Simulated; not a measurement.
**LaCo2P2 (I4/mmm): equation of state**

The task here is to estimate one member of a computed series from the others.

Method: DFT PBE, scalar-relativistic, plane waves, PAW.

### The starting structure

Symmetry: I4/mmm, No. 139, tetragonal system. The conventional cell has a = 3.783 Å, b = 3.783 Å, c = 11.190 Å, α = 90.00°, β = 90.00°, γ = 90.00°. La (site symmetry 4/mmm) has 8 P at 3.14 Å and 8 Co at 3.38 Å as nearest neighbours. Co (site symmetry -4m2) is surrounded by 4 P at 2.21 Å. P (site symmetry 4mm) has 4 Co at 2.21 Å and 4 La at 3.14 Å as nearest neighbours.

Coordinates:

```cif
data_structure
_symmetry_space_group_name_H-M 'P 1'
_symmetry_Int_Tables_number 1
_cell_length_a 6.2018
_cell_length_b 6.2018
_cell_length_c 6.2018
_cell_angle_alpha 144.483
_cell_angle_beta 144.483
_cell_angle_gamma 51.106
_cell_volume 80.08
loop_
_atom_site_label
_atom_site_type_symbol
_atom_site_fract_x
_atom_site_fract_y
_atom_site_fract_z
_atom_site_occupancy
La1 La 0.00000 0.00000 0.00000 1
Co1 Co 0.75000 0.25000 0.50000 1
Co2 Co 0.25000 0.75000 0.50000 1
P1 P 0.35296 0.35296 0.00000 1
P2 P 0.64704 0.64704 0.00000 1
```

An earlier run at PBE left this cell at 16.016 Å³/atom and 0.02 GPa (14×14×14 mesh).

Volume factors to run: 0.980, 1.020, 0.960, 1.040.

The first run:

Contents of input.yaml:

```yaml
crystal:
  lattice:
    - [-1.878907939, 1.878907939, 5.5576113478]
    - [1.878907939, -1.878907939, 5.5576113478]
    - [1.878907939, 1.878907939, -5.5576113478]
  atoms:
    - { symbol: La, position: [0.0, 0.0, 0.0] }
    - { symbol: Co, position: [0.75, 0.25, 0.5], spin: 0.5 }
    - { symbol: Co, position: [0.25, 0.75, 0.5], spin: 0.5 }
    - { symbol: P, position: [0.3529577069, 0.3529577069, 0.0] }
    - { symbol: P, position: [0.6470422931, 0.6470422931, 0.0] }
basis:
  ecutwfc: 420
  ecutrho_ratio: 4
kpoints:
  mp_grid: { grid: [14, 14, 14] }
hamiltonian:
  xc: pbe
scf:
  occupations: { method: gaussian, width: 0.05 }
output:
  forces: true
  stress: true
  eigenvalues: true
  populations: true
magnetization:
  spin_polarized: true
relax:
  f_tol: 0.01
  max_steps: 40
  cell: { stress_tol: 0.1, fix: [volume] }
```

Command:

```
$ dft run input.yaml --threads 2 --pin off --max-ram 5120MiB --backend cpu --events-out ev --progress --plain --runs-dir out
```

Steps of the session up to this table: Scaling the volume by 0.980; At 1.020 of the relaxed volume; Volume × 0.960; Volume × 1.040.

One of the session's tables, all rows but one given; the rest of the session is left out.

It belongs to the step «Energy and pressure against volume». 

```
volume (Å³/atom)  energy (meV/atom)  pressure (GPa)  moment of atom 2 (μB)
          15.376               9.77            5.08                   0.46
          15.696                  ?               ?                      ?
          16.016               0.00            0.02                   0.46
          16.337               2.17           -2.17                   0.47
          16.657               8.53           -4.16                   0.48
```

**Question.** Estimate the row for volume (Å³/atom) = 15.696.

Worked estimate for «energy (meV/atom)». A straight line through the neighbours (15.376, 9.77) and (16.016, 0.00) gives 9.77 + (0.00 − 9.77) × (15.696 − 15.376) / (16.016 − 15.376) = 4.88; a parabola fitted to 3 rows on both sides gives 2.54.

As computed: energy (meV/atom): 2.39; pressure (GPa): 2.43; moment of atom 2 (μB): 0.45. In «energy (meV/atom)» the line misses by +2.49 and the parabola by +0.15.

To keep in mind: Warnings in the runs' records: stability check not made.

Run times: 5 of the runs behind this (inputs of 5 atoms) needed 2.9 to 5 min of wall time each (median 4 min), on 2 threads of Arm Neoverse V1. The hosts were shared, so the times are rough. The program was a development build.
